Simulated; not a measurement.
Os:

```
CELL_PARAMETERS angstrom
2.73410 0.00000 0.00000
-1.36705 2.36780 0.00000
0.00000 0.00000 4.31970
ATOMIC_POSITIONS crystal
Os 0.66667 0.33333 0.75000
Os 0.33333 0.66667 0.25000
```

Base run:

- Program: an electronic-structure code
- Functional: LDA
- Potentials or basis: all-electron LAPW, scalar-relativistic
- Cutoff: 295 eV (chosen from the basis error)
- Basis error allowed: 0.001 eV/atom
- k mesh: 11 × 11 × 6
- Occupations: fermi-dirac, width 0.05 eV
- Spin: no spin polarisation

Its results: pressure -8.6 GPa.

Problem. After a change of settings the same cell gave: pressure 8.8 GPa. Which change was it?
A. functional from LDA to PBE
B. functional from LDA to r2SCAN
C. functional from LDA to PBEsol

Solution. A.

PBE binds less tightly than LDA, so the same cell stands under more pressure.

Timing: 4 timed runs behind this (inputs of 2 atoms) took 30 to 37 s of wall time each, on one thread of Arm Neoverse V2. The hosts were shared with other jobs. The program was a development build.
